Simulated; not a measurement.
## Band table of Fe3Si

```yaml
crystal:
  lattice:
    - [0.00000, 2.82750, 2.82750]
    - [2.82750, 0.00000, 2.82750]
    - [2.82750, 2.82750, 0.00000]
  atoms:
    - { symbol: Fe, position: [0.50000, 0.50000, 0.50000] }
    - { symbol: Fe, position: [0.25000, 0.25000, 0.25000] }
    - { symbol: Fe, position: [0.75000, 0.75000, 0.75000] }
    - { symbol: Si, position: [0.00000, 0.00000, 0.00000] }
```

Atoms are numbered in the order listed.

The cell comes from COD entry 9015110, which wasn't checked; take it as a given geometry. It is an old determination, and later ones may differ.

Other magnetic orders may lie lower; this is the state that the run reached.

Theory: DFT, PBE, all-electron LAPW, scalar-relativistic.

Settings: a Γ-centred 11×11×11 k mesh, Fermi–Dirac smearing of 0.08 eV, basis error target 1 meV/atom, spin-polarised from start moments Fe1 3, Fe2 3, Fe3 3 μB, ending with a cell moment of 5.09 μB.

Path points, in fractions of the reciprocal vectors: Γ (0.000, 0.000, 0.000), X (0.500, 0.000, 0.500), U (0.625, 0.250, 0.625), K (0.375, 0.375, 0.750), L (0.500, 0.500, 0.500), W (0.500, 0.250, 0.750). Levels in eV from the Fermi level, spin up; bands 17 to 40, counted from the lowest band of the run. The gap is zero.

```
# k(1/Å) point b17 b18 b19 b20 b21 b22 b23 b24 b25 b26 b27 b28 b29 b30 b31 b32 b33 b34 b35 b36 b37 b38 b39 b40
0.000 Γ -11.43 -4.51 -4.51 -4.25 -4.25 -4.25 -3.18 -3.18 -3.18 -1.28 -1.28 -0.69 -0.69 -0.69 -0.33 -0.33 3.45 4.08 4.08 4.08 5.33 5.33 5.33 8.84
0.139 - -11.36 -4.70 -4.47 -4.22 -4.22 -4.12 -3.23 -3.18 -3.18 -1.31 -1.27 -0.76 -0.75 -0.75 -0.33 -0.32 3.22 3.88 3.88 4.37 5.27 5.42 5.42 8.18
0.278 - -11.15 -5.06 -4.38 -4.13 -4.13 -3.94 -3.36 -3.15 -3.15 -1.38 -1.25 -0.92 -0.92 -0.91 -0.34 -0.31 2.83 3.32 3.32 4.75 5.13 5.79 5.79 7.34
0.417 - -10.81 -5.45 -4.22 -3.98 -3.98 -3.78 -3.57 -3.11 -3.11 -1.52 -1.26 -1.15 -1.15 -1.04 -0.34 -0.34 2.29 2.58 2.58 4.65 4.98 6.42 6.42 7.42
0.556 - -10.36 -5.83 -4.01 -3.85 -3.80 -3.80 -3.67 -3.04 -3.04 -1.70 -1.37 -1.37 -1.31 -1.12 -0.41 -0.35 1.57 1.80 1.80 4.29 4.85 7.25 7.25 8.31
0.694 - -9.84 -6.15 -4.13 -3.75 -3.67 -3.60 -3.60 -2.98 -2.98 -1.92 -1.52 -1.52 -1.45 -1.14 -0.50 -0.36 0.87 1.05 1.05 4.06 4.75 8.24 8.24 9.48
0.833 - -9.31 -6.36 -4.37 -3.84 -3.46 -3.42 -3.42 -2.93 -2.93 -2.19 -1.64 -1.55 -1.55 -1.11 -0.60 -0.37 0.37 0.37 0.41 3.94 4.69 9.36 9.36 10.65
0.972 - -8.89 -6.45 -4.53 -4.15 -3.28 -3.28 -3.15 -2.93 -2.93 -2.48 -1.77 -1.43 -1.43 -1.06 -0.69 -0.37 -0.19 -0.19 0.20 3.88 4.65 10.59 10.59 11.22
1.111 X -8.73 -6.46 -4.59 -4.31 -3.22 -3.22 -2.95 -2.95 -2.89 -2.73 -1.81 -1.32 -1.32 -1.03 -0.73 -0.45 -0.45 -0.37 0.14 3.86 4.63 11.22 11.89 11.89
1.160 - -8.73 -6.45 -4.60 -4.31 -3.22 -3.21 -3.09 -2.95 -2.76 -2.72 -1.81 -1.34 -1.33 -1.01 -0.75 -0.45 -0.44 -0.36 0.14 3.88 4.66 11.04 11.63 11.86
1.209 - -8.72 -6.43 -4.65 -4.32 -3.24 -3.23 -3.20 -2.95 -2.70 -2.61 -1.80 -1.40 -1.35 -0.99 -0.81 -0.45 -0.40 -0.32 0.14 3.94 4.75 10.72 11.33 11.75
1.258 - -8.71 -6.39 -4.73 -4.31 -3.40 -3.25 -3.17 -2.94 -2.66 -2.45 -1.79 -1.47 -1.40 -0.96 -0.88 -0.45 -0.36 -0.25 0.14 4.00 4.90 10.37 11.01 11.55
1.307 - -8.70 -6.34 -4.84 -4.29 -3.55 -3.27 -3.14 -2.92 -2.62 -2.31 -1.77 -1.55 -1.45 -0.97 -0.93 -0.44 -0.32 -0.16 0.14 4.05 5.15 10.02 10.69 11.30
1.357 - -8.68 -6.28 -4.99 -4.26 -3.69 -3.29 -3.10 -2.91 -2.57 -2.17 -1.77 -1.62 -1.52 -1.06 -0.90 -0.44 -0.29 -0.05 0.15 4.08 5.47 9.68 10.37 11.01
1.406 - -8.67 -6.20 -5.15 -4.22 -3.83 -3.31 -3.06 -2.89 -2.51 -2.04 -1.78 -1.67 -1.59 -1.15 -0.86 -0.43 -0.26 0.07 0.16 4.10 5.85 9.36 10.05 10.70
1.455 - -8.67 -6.11 -5.33 -4.17 -3.96 -3.33 -3.01 -2.87 -2.45 -1.94 -1.82 -1.69 -1.65 -1.24 -0.80 -0.42 -0.25 0.17 0.22 4.11 6.29 9.04 9.73 10.38
1.504 U -8.67 -6.00 -5.51 -4.13 -4.09 -3.35 -2.97 -2.85 -2.38 -1.88 -1.86 -1.71 -1.69 -1.33 -0.73 -0.41 -0.25 0.20 0.38 4.11 6.76 8.75 9.42 10.07
1.589 - -8.68 -5.96 -5.56 -4.22 -4.04 -3.34 -2.96 -2.84 -2.33 -1.96 -1.91 -1.66 -1.63 -1.35 -0.70 -0.46 -0.22 0.22 0.44 4.24 7.01 8.31 9.08 10.14
1.674 - -8.68 -5.95 -5.55 -4.33 -3.98 -3.31 -2.99 -2.83 -2.28 -2.06 -1.98 -1.63 -1.53 -1.34 -0.70 -0.53 -0.18 0.25 0.45 4.60 7.29 7.56 8.70 10.19
1.759 - -8.69 -5.96 -5.51 -4.41 -3.94 -3.26 -3.05 -2.83 -2.21 -2.13 -2.06 -1.60 -1.46 -1.31 -0.73 -0.57 -0.15 0.29 0.42 5.13 6.75 7.62 8.33 10.23
1.844 - -8.69 -5.97 -5.49 -4.45 -3.93 -3.21 -3.10 -2.82 -2.18 -2.13 -2.11 -1.60 -1.44 -1.30 -0.76 -0.58 -0.14 0.31 0.40 5.58 6.22 7.95 7.98 10.25
1.929 - -8.69 -5.96 -5.51 -4.41 -3.94 -3.26 -3.05 -2.83 -2.21 -2.13 -2.06 -1.60 -1.46 -1.31 -0.73 -0.57 -0.15 0.29 0.42 5.13 6.75 7.62 8.33 10.23
2.014 - -8.68 -5.95 -5.55 -4.33 -3.98 -3.31 -2.99 -2.83 -2.28 -2.06 -1.98 -1.63 -1.53 -1.34 -0.70 -0.53 -0.18 0.25 0.45 4.60 7.29 7.56 8.70 10.19
2.099 - -8.68 -5.96 -5.56 -4.22 -4.04 -3.34 -2.96 -2.84 -2.33 -1.96 -1.91 -1.66 -1.63 -1.35 -0.70 -0.46 -0.22 0.22 0.44 4.24 7.01 8.31 9.08 10.14
2.184 K -8.67 -6.00 -5.51 -4.13 -4.09 -3.35 -2.97 -2.85 -2.38 -1.88 -1.86 -1.71 -1.69 -1.33 -0.73 -0.41 -0.25 0.20 0.38 4.11 6.76 8.75 9.42 10.07
2.332 - -8.79 -5.93 -5.62 -4.42 -3.97 -3.39 -2.89 -2.79 -2.15 -2.07 -1.97 -1.74 -1.53 -1.49 -0.38 -0.38 -0.32 0.33 0.97 4.11 7.96 8.09 8.54 9.38
2.479 - -9.14 -6.05 -5.17 -4.66 -3.86 -3.40 -2.98 -2.79 -2.37 -2.02 -1.90 -1.69 -1.44 -1.39 -0.44 -0.34 0.12 0.56 1.67 4.10 7.35 7.75 7.84 8.64
2.626 - -9.67 -5.88 -4.82 -4.67 -3.83 -3.38 -3.21 -2.89 -2.70 -1.91 -1.64 -1.58 -1.32 -1.27 -0.53 -0.32 0.76 0.94 2.40 4.10 6.94 7.06 7.09 7.77
2.774 - -10.24 -5.54 -4.90 -4.24 -3.90 -3.42 -3.34 -3.05 -3.02 -1.69 -1.43 -1.37 -1.29 -1.16 -0.52 -0.30 1.46 1.50 3.09 4.12 6.45 6.45 6.81 6.98
2.921 - -10.73 -5.15 -4.89 -4.05 -4.03 -3.45 -3.40 -3.29 -3.10 -1.48 -1.27 -1.21 -1.12 -1.09 -0.43 -0.29 2.15 2.25 3.61 4.20 5.92 5.96 6.30 7.01
3.068 - -11.11 -4.80 -4.80 -4.16 -4.12 -3.75 -3.30 -3.24 -3.15 -1.36 -1.27 -0.96 -0.95 -0.91 -0.36 -0.30 2.72 3.11 3.92 4.28 5.49 5.63 5.78 7.58
3.215 - -11.35 -4.64 -4.57 -4.24 -4.21 -4.06 -3.21 -3.20 -3.18 -1.30 -1.28 -0.77 -0.76 -0.75 -0.33 -0.32 3.18 3.83 4.05 4.23 5.30 5.41 5.45 8.36
3.363 Γ -11.43 -4.51 -4.51 -4.25 -4.25 -4.25 -3.18 -3.18 -3.18 -1.28 -1.28 -0.69 -0.69 -0.69 -0.33 -0.33 3.45 4.08 4.08 4.08 5.33 5.33 5.33 8.84
3.483 - -11.38 -4.58 -4.58 -4.31 -4.14 -4.14 -3.20 -3.19 -3.19 -1.28 -1.28 -0.75 -0.73 -0.73 -0.33 -0.33 3.25 4.02 4.02 4.13 5.31 5.39 5.39 8.68
3.603 - -11.22 -4.67 -4.67 -4.48 -3.93 -3.93 -3.24 -3.20 -3.20 -1.30 -1.30 -0.91 -0.84 -0.84 -0.33 -0.33 2.80 3.89 3.89 4.00 5.49 5.49 5.57 8.45
3.724 - -10.96 -4.76 -4.74 -4.74 -3.70 -3.70 -3.33 -3.20 -3.20 -1.34 -1.34 -1.09 -0.98 -0.98 -0.36 -0.36 2.13 3.75 3.75 3.85 5.46 5.46 6.11 8.45
3.844 - -10.61 -5.17 -4.78 -4.78 -3.49 -3.49 -3.42 -3.15 -3.15 -1.40 -1.40 -1.23 -1.12 -1.12 -0.42 -0.42 1.36 3.64 3.64 3.81 5.26 5.26 6.74 8.77
3.964 - -10.19 -5.69 -4.79 -4.79 -3.46 -3.39 -3.39 -2.98 -2.98 -1.51 -1.51 -1.33 -1.21 -1.21 -0.51 -0.51 0.63 3.57 3.57 3.83 4.97 4.97 7.34 9.35
4.084 - -9.73 -6.26 -4.79 -4.79 -3.41 -3.37 -3.37 -2.76 -2.76 -1.63 -1.63 -1.44 -1.26 -1.26 -0.62 -0.62 0.06 3.53 3.53 3.85 4.70 4.70 7.77 10.06
4.205 - -9.32 -6.75 -4.78 -4.78 -3.36 -3.36 -3.33 -2.58 -2.58 -1.71 -1.71 -1.55 -1.30 -1.30 -0.71 -0.71 -0.29 3.52 3.52 3.87 4.51 4.51 8.00 10.77
4.325 L -9.13 -6.98 -4.78 -4.78 -3.36 -3.36 -3.29 -2.51 -2.51 -1.74 -1.74 -1.62 -1.31 -1.31 -0.75 -0.75 -0.40 3.52 3.52 3.87 4.44 4.44 8.07 11.13
4.423 - -9.11 -6.94 -4.81 -4.76 -3.37 -3.36 -3.31 -2.50 -2.50 -1.77 -1.76 -1.62 -1.32 -1.32 -0.73 -0.73 -0.39 3.00 3.16 4.07 4.70 4.88 8.25 10.86
4.521 - -9.06 -6.85 -4.88 -4.71 -3.44 -3.34 -3.32 -2.48 -2.44 -1.84 -1.82 -1.64 -1.35 -1.33 -0.70 -0.69 -0.37 2.33 2.51 4.26 5.06 5.71 8.74 10.34
4.620 - -8.99 -6.69 -5.01 -4.63 -3.56 -3.31 -3.30 -2.48 -2.37 -1.92 -1.91 -1.65 -1.39 -1.34 -0.67 -0.62 -0.33 1.70 1.85 4.51 5.37 6.63 9.19 10.04
4.718 - -8.89 -6.48 -5.17 -4.53 -3.71 -3.28 -3.24 -2.55 -2.29 -2.00 -1.99 -1.68 -1.43 -1.34 -0.67 -0.56 -0.28 1.13 1.25 4.82 5.66 7.56 8.91 9.72
4.816 - -8.79 -6.24 -5.34 -4.45 -3.85 -3.25 -3.17 -2.67 -2.22 -2.08 -2.05 -1.67 -1.45 -1.32 -0.70 -0.53 -0.21 0.65 0.75 5.19 5.93 8.17 8.42 9.54
4.914 - -8.69 -5.97 -5.49 -4.45 -3.93 -3.21 -3.10 -2.82 -2.18 -2.13 -2.11 -1.60 -1.44 -1.30 -0.76 -0.58 -0.14 0.31 0.40 5.58 6.22 7.95 7.98 10.25
5.012 - -8.62 -5.74 -5.60 -4.54 -3.92 -3.16 -3.06 -2.96 -2.18 -2.17 -2.17 -1.46 -1.42 -1.27 -0.83 -0.74 -0.08 0.13 0.18 5.95 6.51 7.55 7.56 11.29
5.111 W -8.60 -5.64 -5.64 -4.61 -3.90 -3.12 -3.04 -3.04 -2.19 -2.19 -2.17 -1.41 -1.37 -1.24 -0.86 -0.86 -0.03 0.09 0.09 6.13 6.67 7.35 7.35 12.07
5.180 - -8.60 -5.81 -5.46 -4.59 -3.89 -3.12 -3.10 -2.98 -2.27 -2.18 -2.11 -1.43 -1.37 -1.23 -0.91 -0.79 -0.04 0.06 0.11 5.79 6.79 7.06 7.94 12.06
5.250 - -8.62 -5.97 -5.28 -4.54 -3.86 -3.15 -3.13 -2.92 -2.36 -2.19 -2.03 -1.48 -1.36 -1.19 -0.94 -0.72 -0.07 0.01 0.12 5.32 6.28 7.67 8.54 12.04
5.319 - -8.64 -6.11 -5.11 -4.48 -3.80 -3.19 -3.15 -2.88 -2.45 -2.21 -1.93 -1.56 -1.35 -1.13 -0.96 -0.65 -0.12 -0.04 0.13 4.89 5.81 8.32 9.16 12.01
5.388 - -8.67 -6.23 -4.94 -4.42 -3.70 -3.21 -3.17 -2.87 -2.53 -2.26 -1.81 -1.65 -1.34 -1.05 -0.97 -0.59 -0.18 -0.11 0.14 4.53 5.41 8.99 9.78 11.98
5.458 - -8.69 -6.33 -4.80 -4.37 -3.56 -3.22 -3.19 -2.89 -2.61 -2.36 -1.73 -1.66 -1.33 -0.97 -0.95 -0.53 -0.26 -0.19 0.14 4.24 5.08 9.66 10.38 11.94
5.527 - -8.71 -6.40 -4.69 -4.33 -3.37 -3.22 -3.20 -2.92 -2.67 -2.51 -1.78 -1.51 -1.32 -0.98 -0.86 -0.49 -0.34 -0.28 0.14 4.03 4.84 10.31 10.95 11.92
5.597 - -8.72 -6.44 -4.62 -4.32 -3.22 -3.21 -3.15 -2.94 -2.71 -2.70 -1.81 -1.38 -1.32 -1.01 -0.77 -0.46 -0.42 -0.35 0.14 3.91 4.69 10.89 11.47 11.90
5.666 X -8.73 -6.46 -4.59 -4.31 -3.22 -3.22 -2.95 -2.95 -2.89 -2.73 -1.81 -1.32 -1.32 -1.03 -0.73 -0.45 -0.45 -0.37 0.14 3.86 4.63 11.22 11.89 11.89
```

Timing: the run behind this (4 atoms in its input) took 2.2 min (wall time) on one thread (processor not recorded). The program was a development build.
